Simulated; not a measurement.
Structure: KPO4H2 (Fdd2) from a database structure, at its r2SCAN minimum. The symmetry is Fdd2 (No. 43, orthorhombic); a = 10.518 Å, b = 10.598 Å, c = 6.945 Å in the conventional setting, 12.10 Å³ an atom. K is surrounded by 8 O at 2.79–2.94 Å; H is surrounded by 2 O at 1.03–1.49 Å; P is surrounded by 4 O at 1.51–1.58 Å; O is surrounded by 1 H at 1.49 Å and 1 P at 1.51 Å and 2 K at 2.79–2.84 Å; O is surrounded by 1 H at 1.03 Å and 1 P at 1.58 Å and 2 K at 2.84–2.94 Å.

```yaml
crystal:
  lattice:
    - [0.00000, 5.29921, 3.47266]
    - [5.25907, 0.00000, 3.47266]
    - [5.25907, 5.29921, 0.00000]
  atoms:
    - { symbol: K, position: [0.75308, 0.75308, 0.24692] }
    - { symbol: K, position: [0.00308, 0.00308, 0.49692] }
    - { symbol: H, position: [0.83937, 0.40120, 0.73073] }
    - { symbol: H, position: [0.40120, 0.83937, 0.02869] }
    - { symbol: H, position: [0.51927, 0.22131, 0.41063] }
    - { symbol: H, position: [0.22131, 0.51927, 0.84880] }
    - { symbol: P, position: [0.23362, 0.23362, 0.76638] }
    - { symbol: P, position: [0.48362, 0.48362, 0.01638] }
    - { symbol: O, position: [0.21775, 0.51884, 0.05002] }
    - { symbol: O, position: [0.51884, 0.21775, 0.21340] }
    - { symbol: O, position: [0.19998, 0.03660, 0.03225] }
    - { symbol: O, position: [0.03660, 0.19998, 0.73116] }
    - { symbol: O, position: [0.54056, 0.70248, 0.02750] }
    - { symbol: O, position: [0.70248, 0.54056, 0.72945] }
    - { symbol: O, position: [0.22250, 0.52055, 0.70944] }
    - { symbol: O, position: [0.52055, 0.22250, 0.54752] }
```

4 runs of a plane-wave code on this cell differ in the functional (and in the settings that go with it). Levels are in eV from each run's valence top; v1 is the last filled band, c1 the first empty one.

Run A, mean stress 0.0 GPa (compression positive):

| point | v2 | v1 | c1 | c2 |
| --- | --- | --- | --- | --- |
| Γ | -0.26 | 0.00 | 7.42 | 10.07 |
| T | 0.00 | 0.00 | 9.46 | 9.46 |
| Z | -0.16 | -0.16 | 9.90 | 9.90 |
| Y | -0.17 | -0.17 | 9.42 | 9.42 |

Run B, mean stress 0.0 GPa (compression positive):

| point | v2 | v1 | c1 | c2 |
| --- | --- | --- | --- | --- |
| Γ | -0.26 | 0.00 | 6.28 | 8.82 |
| T | 0.00 | 0.00 | 8.29 | 8.29 |
| Z | -0.15 | -0.15 | 8.71 | 8.71 |
| Y | -0.16 | -0.16 | 8.24 | 8.24 |

Run C, mean stress +4.1 GPa (compression positive):

| point | v2 | v1 | c1 | c2 |
| --- | --- | --- | --- | --- |
| Γ | -0.27 | 0.00 | 5.69 | 8.30 |
| T | -0.01 | -0.01 | 7.68 | 7.68 |
| Z | -0.14 | -0.14 | 8.11 | 8.11 |
| Y | -0.15 | -0.15 | 7.64 | 7.64 |

Run D, mean stress -0.1 GPa (compression positive):

| point | v2 | v1 | c1 | c2 |
| --- | --- | --- | --- | --- |
| Γ | -0.26 | 0.00 | 8.19 | 10.86 |
| T | 0.00 | 0.00 | 10.24 | 10.24 |
| Z | -0.16 | -0.16 | 10.69 | 10.69 |
| Y | -0.17 | -0.17 | 10.20 | 10.20 |

**Question.** Match the runs to PBE, r2SCAN, HSE06, PBE0.

**Answer.** A is HSE06, B is r2SCAN, C is PBE, D is PBE0. In order of the gap: PBE 5.69, r2SCAN 6.28, HSE06 7.42, PBE0 8.19 eV.

Calculated for a static, non-magnetic cell.

The program warns that its thresholds are loose for a hybrid's stress.

The meshes of the hybrids are coarse, so their gaps aren't converged to the digits shown.

Wall-clock times with 16 atoms in the input: r2SCAN single point, 16 s; PBE band structure, 21 s; r2SCAN relaxation, 59 s; PBE relaxation, 78 s; HSE06 single point, 1.7 min; PBE0 single point, 1.9 min. They ran on one NVIDIA H100 GPU, with 2 threads of AMD EPYC 7R13 (Zen 3). Each time covers all that its run computed. The hosts were shared, so the times are rough. The program was a development build.
